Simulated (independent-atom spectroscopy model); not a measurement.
**Simulated characterisation of Ba₂CaOsO₆**

Density 6.835 g/cm³ (from a cell in the Crystallography Open Database); formula mass 601 g/mol; mass fractions Ba 45.7 %, Ca 6.7 %, Os 31.6 %, O 16.0 %.

**Electron mean free paths.** Computed with TPP-2M (inelastic) and free-atom Dirac partial waves (elastic, transport); the effective attenuation length for overlayers is L = λ(1 − 0.738 ω) with albedo ω = λ/(λ + λ_tr). The TPP-2M gap parameter is set to 0, which shortens the paths if the solid is an insulator. Both formulas are extrapolated above 2 keV.

TPP-2M valence count per formula unit: 50; free-electron plasmon energy 21.7 eV.

```csv
energy (eV),inelastic λ (nm),elastic (nm),transport (nm),albedo,attenuation length (nm)
200,0.638,0.360,1.35,0.321,0.487
300,0.803,0.451,1.85,0.303,0.623
304,0.809,0.454,1.87,0.302,0.629
500,1.12,0.598,2.84,0.283,0.886
2000,3.16,1.35,13.3,0.192,2.71
3000,4.37,1.74,22.7,0.161,3.85
3070,4.45,1.77,23.5,0.159,3.93
8000,9.84,3.33,92.5,0.096,9.14
```

**Photoelectron survey.** Peak areas are calculated for a homogeneous solid (computed cross sections, dipole angular factors, TPP-2M paths, tabulated binding energies of the elements, no chemical shifts). The TPP-2M gap parameter is set to 0, which shortens the paths if the solid is an insulator. Listed are full shells bound by more than 14 eV, with kinetic energy above 150 eV and area above 1 % of the strongest (a doublet is listed only if both partners pass the cuts on binding and kinetic energy, and then whole if its stronger partner passes 1 %); Auger lines and the 2s levels of N, O and F are left out, and shallow levels are bands in real solids.

Conditions: photon energy 1486.7 eV, 45° between source and analyser.

```csv
binding energy (eV),assignment,relative intensity
14.8,Ba 5p3/2,2.5
17.0,Ba 5p1/2,1.3
25.4,Ca 3p,1.7
30.3,Ba 5s,1.2
44.3,Ca 3s,1.0
44.5,Os 5p3/2,2.9
50.7,Os 4f7/2,23.3
53.4,Os 4f5/2,18.3
58.0,Os 5p1/2,1.3
84.0,Os 5s,1.2
89.9,Ba 4d5/2,21.9
92.6,Ba 4d3/2,15.2
178.6,Ba 4p3/2,15.6
192.0,Ba 4p1/2,7.6
253.5,Ba 4s,5.9
278.5,Os 4d5/2,30.2
293.1,Os 4d3/2,20.8
346.2,Ca 2p3/2,9.0
349.7,Ca 2p1/2,4.6
438.4,Ca 2s,6.0
470.7,Os 4p3/2,13.5
532.0,O 1s,37.5
549.1,Os 4p1/2,4.9
658.2,Os 4s,3.7
780.5,Ba 3d5/2,100.0
795.7,Ba 3d3/2,68.3
1063.0,Ba 3p3/2,32.0
1137.0,Ba 3p1/2,13.1
1293.0,Ba 3s,6.0
```

**Photon attenuation.** Calculated by the mixture rule from the Elam, Ravel and Sieber tables (narrow beam).

```
hν (keV)  μ/ρ (cm²/g)  half-value layer (mm)  photo (%)  coherent (%)  incoherent (%)
    1.91         1707               0.000594       99.6           0.4             0.0
       5        346.0                0.00293       98.6           1.4             0.0
    17.2        54.48                 0.0186       96.9           2.9             0.2
    45.9        10.53                 0.0963       95.0           3.9             1.1
      50        8.435                  0.120       94.4           4.3             1.4
   140.5        1.080                  0.939       84.2           5.8            10.0
     150       0.9222                   1.10       82.4           6.1            11.5
     356       0.1680                   6.04       43.7           6.8            49.5
     511       0.1079                   9.40       27.5           5.3            67.3
   661.7      0.08477                   12.0       19.1           4.0            76.9
```

**X-ray fluorescence.** Calculated with the Sherman equation for a thick sample under monochromatic light: primary fluorescence only, ideal detector. Only a fixed set of main lines is modelled (Kα, Kβ; from Sc Lℓ, Lη, Lα, Lβ1-4,6,15, Lγ1-3; from Gd Mα and Mβ, which are rough), and Siegbahn partners within 80 eV are merged at their weighted mean. Lines under 1 keV or 0.3 % are left out.

Conditions: 8.048 keV photons, incidence 45°, take-off 45° from the surface.

| energy (keV) | assignment | relative intensity | depth (μm) |
| --- | --- | --- | --- |
| 1.909 | Os Mα1,2 | 3.4 | 0.54 |
| 1.977 | Os Mβ | 1.1 | 0.53 |
| 3.690 | Ca Kα1,2 | 20.7 | 1.2 |
| 3.954 | Ba Lℓ | 3.4 | 1.3 |
| 4.013 | Ca Kβ1,3 | 3.0 | 1.4 |
| 4.331 | Ba Lη | 1.4 | 1.4 |
| 4.465 | Ba Lα1,2 | 100.0 | 1.5 |
| 4.827 | Ba Lβ1 | 62.0 | 1.7 |
| 4.897 | Ba Lβ3,4 | 20.8 | 1.8 |
| 4.994 | Ba Lβ6 | 1.0 | 1.8 |
| 5.157 | Ba Lβ2,15 | 19.8 | 1.9 |
| 5.531 | Ba Lγ1 | 9.2 | 1.6 |
| 5.804 | Ba Lγ2,3 | 4.1 | 1.5 |

The depth is the 1/e sampling depth of each line in this geometry.
